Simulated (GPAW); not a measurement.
# Ge (Fd-3m) in GPAW: settings compared, part 2 of 2

GPAW 26.7.0. The steps go on from the part before.

## (6) Single point, PBE

The input, run.py:

```python
from ase.dft.bandgap import bandgap
from ase.io import read, write
from ase.units import GPa
from gpaw import GPAW, PW

atoms = read('Ge.xyz')

calc = GPAW(mode=PW(450),
            xc='PBE',
            kpts={'size': (7, 7, 7), 'gamma': True},
            occupations={'name': 'fermi-dirac', 'width': 0.05},
            nbands=11,
            maxiter=120,
            txt='gpaw.txt')
atoms.calc = calc
energy = atoms.get_potential_energy()
forces = atoms.get_forces()
stress = atoms.get_stress()
calc.write('gs.gpw')
write('result.traj', atoms)
print(f'Energy: {energy:.6f} eV')
print('Forces (eV/A):')
print(forces.round(4))
print('Stress (GPa):', (stress / GPa).round(3))
print('Fermi level:', round(calc.get_fermi_level(), 4), 'eV')
print(f'Gap: {bandgap(calc)[0]:.4f} eV, direct: {bandgap(calc, direct=True)[0]:.4f} eV')
```

The input, Ge.xyz:

```xyz
2
Lattice="0.0000000000 2.8289100000 2.8289100000 2.8289100000 0.0000000000 2.8289100000 2.8289100000 2.8289100000 0.0000000000" Properties=species:S:1:pos:R:3 pbc="T T T"
Ge     4.2433650000      4.2433650000      4.2433650000
Ge     2.8289100000      2.8289100000      2.8289100000
```

Potentials or basis: GPAW PAW data sets (gpaw-data 1.2.1), pw.

Command:

```sh
$ OMP_NUM_THREADS=1 python run.py
```

gpaw.txt:

```text
__  _  _
 | _ |_)|_||  |
 |__||  | ||/\| - 26.7.0

Input parameters:
  mode=PW(ecut=450.00000000000006),
  kpts=MonkhorstPack(size=(7, 7, 7), gamma=True),
  maxiter=120,
  nbands=11,
  occupations=Occupations(name='fermi-dirac', width=0.05),
  xc=XC(name='PBE')

Diagonalizing LCAO Hamiltonian
Converting LCAO to pw mode

           Ge

       Ge

Atoms  # Å, Bohr magnetons
|   | symbol |        x |        y |        z |    initial magnetic moments |
|---|--------|----------|----------|----------|-----------------------------|
| 0 |     Ge | 4.243365 | 4.243365 | 4.243365 | ( 0.0000,  0.0000,  0.0000) |
| 1 |     Ge | 2.828910 | 2.828910 | 2.828910 | ( 0.0000,  0.0000,  0.0000) |

Unit cell  # Å
| periodic |        x |        y |        z |  lengths |    angles |
|----------|----------|----------|----------|----------|-----------|
|      yes | 0.000000 | 2.828910 | 2.828910 | 4.000683 | 60.000000 |
|      yes | 2.828910 | 0.000000 | 2.828910 | 4.000683 | 60.000000 |
|      yes | 2.828910 | 2.828910 | 0.000000 | 4.000683 | 60.000000 |

Number of symmetries: 24
Symmetry operations  # r_c * U_cc + t_c -> r_c
|    | kind |            matrix            |
|----|------|------------------------------|
|  0 |  E   |  1, 0, 0,  0, 1, 0,  0, 0, 1 |
|  1 |  σ   |  1, 0, 0,  0, 0, 1,  0, 1, 0 |
|  2 |  σ   |  1, 0,-1,  0, 1,-1,  0, 0,-1 |
|  3 |  C3  |  1, 0,-1,  0, 0,-1,  0, 1,-1 |
|  4 |  C3  |  1,-1, 0,  0,-1, 1,  0,-1, 0 |
|  5 |  σ   |  1,-1, 0,  0,-1, 0,  0,-1, 1 |
|  6 |  σ   |  0, 1, 0,  1, 0, 0,  0, 0, 1 |
|  7 |  C3  |  0, 1, 0,  0, 0, 1,  1, 0, 0 |
[... 119 lines left out ...]
- Maximum integral of absolute [dens]ity change: 0.0001 electrons / valence electron
- Maximum integral of absolute [eigenst]ate change: 4e-08 eV^2 / valence electron
maximum number of iterations: 120

SCF iterations
|iter     | |      energy | eigst |  dens |
|---------|-|-------------|-------|-------|
|iter:   1| |   -9.015864 | -0.47 |       |
|iter:   2| |   -9.013031 | -2.70 | -0.91 |
|iter:   3| |   -8.981422 | -2.69 | -0.93 |
|iter:   4| |   -8.981443 | -3.59 | -1.53 |
|iter:   5| |   -8.981537c| -5.24 | -2.49 |
|iter:   6| |   -8.981544c| -6.80 | -3.16 |
|iter:   7| |   -8.981545c| -7.95c| -3.77 |
|iter:   8| |   -8.981545c| -8.47c| -5.08c|

Converged in 8 steps
Energy contributions relative to reference atoms: (reference = -114195.275705)

Energy contributions:
  Kinetic:          26.179396
  Coulomb:         -23.341606
  Zero:              0.008916
  External:          0.000000
  Xc:              -11.827780
  Entropy:          -0.000943
  Spinorbit:         0.000000
  ----------------------------
  Free energy:      -8.982016
  Extrapolated:     -8.981545

dipole moment: (3.701402, 3.701402, 3.701402)  # |e|*Ang

Fermi level: 6.050
Eigenvalues  # (at kpt = [0.000, 0.000, 0.000])
| band index |      eig [eV] | occ [0-2] |
|------------|---------------|-----------|
|          0 |        -6.775 |     2.000 |
|          1 |         5.982 |     1.591 |
|          2 |         5.982 |     1.591 |
|          3 |         5.982 |     1.591 |
|          4 |         6.073 |     0.774 |
|          5 |         8.540 |     0.000 |
|          6 |         8.540 |     0.000 |
|          7 |         8.540 |     0.000 |
|          8 |        12.431 |     0.000 |
|          9 |        15.368 |     0.000 |
|         10 |        15.371 |     0.000 |

Gap: 0.091 eV
Transition (v -> c):
  (s=0, k=0, n=3, [0.00, 0.00, 0.00]) -> (s=0, k=0, n=4, [0.00, 0.00, 0.00])
No difference between direct/indirect transitions

Forces  # eV/Ang
|        x |        y |       z |
|----------|----------|---------|
|  0.00000 | -0.00000 | 0.00000 |  # Ge   0
| -0.00000 |  0.00000 | 0.00000 |  # Ge   1

Stress tensor  # eV/Ang^3
|         x |         y |         z |
|-----------|-----------|-----------|
| -0.024326 | -0.000000 | -0.000000 |
| -0.000000 | -0.024326 |  0.000000 |
| -0.000000 |  0.000000 | -0.024326 |

# Writing to gs.gpw (mode='')
```

Results:

```
Free energy            : -8.9820 eV
Pressure               : 3.9 GPa
Band gap on the k mesh : 0.09 eV, direct
```

Caveat: the cutoff is short for stress and forces, so pressures can be off by a GPa or more; an odd mesh through Γ misses points on the zone boundary, where band edges often lie.

## (7) The runs side by side

```tsv
task	level	potentials or basis	cell	k mesh	cutoff (eV)	maxiter	optimizer	fmax	max steps	convergence	gap on the mesh (eV)	pressure (GPa)	relaxed volume (Å³/atom)
relaxation of cell and atoms	PBEsol+D3	PAW data sets generated in the run's folder for this functional, pw	relaxed	8 × 8 × 8	600	150	BFGS	0.02 eV/Å	60	density=1e-05 forces=0.0001	none	0.0	22.71
relaxation of cell and atoms	PBEsol+D3(BJ)	PAW data sets generated in the run's folder for this functional, pw	relaxed	8 × 8 × 8	600	150	BFGS	0.02 eV/Å	60	density=1e-05 forces=0.0001	0.17	0.0	22.34
relaxation of cell and atoms	PBEsol+D3(BJ)+ATM	PAW data sets generated in the run's folder for this functional, pw	relaxed	8 × 8 × 8	600	150	BFGS	0.02 eV/Å	60	density=1e-05 forces=0.0001	0.14	0.0	22.40
relaxation of cell and atoms	PBEsol+D4	PAW data sets generated in the run's folder for this functional, pw	relaxed	8 × 8 × 8	600	150	BFGS	0.02 eV/Å	60	density=1e-05 forces=0.0001	0.08	0.0	22.55
single point	PBE	GPAW PAW data sets (gpaw-data 1.2.1), pw	as given	7 × 7 × 7	450	120	-	-	-	default	0.09	3.9	-
```

Alike in all rows: no spin polarisation; smearing fermi-dirac 0.05 eV.

Caveats: the real-space grid changes only in steps as the cell moves (some runs); pairwise dispersion overbinds metals, which lowers pressure and volume (some runs); the cutoff is short for stress and forces, so pressures can be off by a GPa or more (some runs); an odd mesh through Γ misses points on the zone boundary, where band edges often lie (some runs).

Total energies depend on the potentials used, so only differences within one code and one set of settings carry meaning.

## (8) Comparison with measurements

Step 2. The cell as given is a measured one (22.64 Å³/atom); PBEsol+D3 puts the equilibrium volume +0.3 % from it, thermal expansion not counted.

Step 3. The cell as given is a measured one (22.64 Å³/atom); PBEsol+D3(BJ) puts the equilibrium volume -1.3 % from it, thermal expansion not counted.

Step 4. The cell as given is a measured one (22.64 Å³/atom); PBEsol+D3(BJ)+ATM puts the equilibrium volume -1.1 % from it, thermal expansion not counted.

Step 5. The cell as given is a measured one (22.64 Å³/atom); PBEsol+D4 puts the equilibrium volume -0.4 % from it, thermal expansion not counted.

Step 6. The gap isn't set beside the measured one, since this odd mesh misses points on the zone boundary.
